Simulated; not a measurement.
Relaxed (001) slab cut from TiMo (space group Cmmm (No. 65)); the slab's formula is TiMo, its outer planes Mo (top) and Ti (bottom):

```yaml
crystal:
  lattice:
    - [2.82323, 0.00000, 0.00000]
    - [-1.02771, 2.62954, 0.00000]
    - [0.00000, 0.00000, 25.74752]
  atoms:
    - { symbol: Ti, position: [0.50000, 0.50000, 0.29556] }
    - { symbol: Mo, position: [0.00000, 0.00000, 0.37369] }
    - { symbol: Ti, position: [0.50000, 0.50000, 0.45843] }
    - { symbol: Mo, position: [0.00000, 0.00000, 0.54067] }
    - { symbol: Ti, position: [0.50000, 0.50000, 0.62546] }
    - { symbol: Mo, position: [0.00000, 0.00000, 0.70619] }
```

Method: DFT PBE, scalar-relativistic, plane waves, PAW. Plane waves to 420 eV, a k mesh through Γ of 13×13×1 on the computed 6-atom cell and Gaussian smearing (0.10 eV); no spin polarisation. The cell repeats along c with a dipole correction in the vacuum.

The potential is the smooth part; its values at the atoms depend on the PAW datasets.

Q: How does the plane-averaged electrostatic potential energy of an electron run along c, counted from the Fermi level?

A:
```csv
z (Å),V (eV)
2.86,4.29
3.15,4.29
3.43,4.29
3.72,4.28
4.01,4.27
4.29,4.26
4.58,4.22
4.86,4.16
5.15,4.04
5.44,3.82
5.72,3.43
6.01,2.73
6.29,1.51
6.58,-0.58
6.87,-4.73
7.15,-9.59
7.44,-12.43
7.72,-12.52
8.01,-9.95
8.30,-5.62
8.58,-3.02
8.87,-6.43
9.15,-14.07
9.44,-20.41
9.73,-21.25
10.01,-16.01
10.30,-7.90
10.59,-2.31
10.87,-1.95
11.16,-5.91
11.44,-10.38
11.73,-12.58
12.02,-11.86
12.30,-8.42
12.59,-3.81
12.87,-2.05
13.16,-5.87
13.45,-13.68
13.73,-20.19
14.02,-21.22
14.30,-16.14
14.59,-8.05
14.88,-2.35
15.16,-1.87
15.45,-5.75
15.73,-10.23
16.02,-12.45
16.31,-11.76
16.59,-8.36
16.88,-3.84
17.17,-2.29
17.45,-6.65
17.74,-14.61
18.02,-20.69
18.31,-21.13
18.60,-15.62
18.88,-7.33
19.17,-1.05
19.45,1.82
19.74,3.23
20.03,3.96
20.31,4.33
20.60,4.51
20.88,4.61
21.17,4.66
21.46,4.68
21.74,4.69
22.03,4.70
22.31,4.70
22.60,4.70
22.89,4.70
23.17,4.70
```

The vacuum level lies 4.70 eV (top face) and 4.29 eV (bottom face) above the Fermi level.

Wall-clock times: PBE cell relaxation (2 atoms), 69 s on one thread of Arm Neoverse V2; PBE relaxation (6 atoms), 4 min on one thread (processor not recorded). Launch command of the longer: `dft run input.yaml --threads 1 --pin off --max-ram 3072MiB --backend cpu --events-out ev --progress --plain --runs-dir out`. Each time covers all that its run computed. Some hosts were shared with other jobs. The program was a development build.
